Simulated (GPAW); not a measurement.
TiS2: single point with PBE

The system is TiS2.

```xyz
3
Lattice="3.4120 0.0000 0.0000 -1.7060 2.9549 0.0000 0.0000 0.0000 5.6950" Properties=species:S:1:pos:R:3 pbc="T T T"
Ti    0.0000    0.0000    0.0000
S     1.7060    0.9850    4.2713
S     0.0000    1.9699    1.4238
```

| Property | Result |
| --- | --- |
| Program | GPAW 26.7.0 |
| Task | single point |
| Functional | PBE |
| Potentials or basis | GPAW PAW data sets (gpaw-data 1.2.1) |
| Cutoff | 600 eV |
| Basis | pw |
| k mesh | 9 × 9 × 5 |
| Occupations | gaussian, width 0.02 eV |
| Spin | no spin polarisation |
| Maxiter | 150 |

The pressure is 0.4 GPa and the largest force is 0.095 eV/Å. The band gap on the k mesh is none (metal or under the smearing width).

Forces in eV/Å, atoms in the order of the input:
```
Ti   0.000  0.000  0.000
S    0.000  0.000  0.095
S    0.000  0.000 -0.095
```

Stress tensor (GPa, compression positive):
```
0.02 0.00 0.00
0.00 0.02 0.00
0.00 0.00 1.13
```

Levels at points of the mesh, in eV from the Fermi level:
```tsv
k point	band 8	band 9	band 10	band 11	band 12	band 13	band 14	band 15	band 16	band 17
(0.00, 0.00, 0.00)	-2.76	-2.76	-0.02	0.07	0.07	0.50	0.50	0.91	3.44	3.44
```

Run time: 44 s on 1 thread of Arm Neoverse V1 (shared host), peak memory 0.2 GiB.
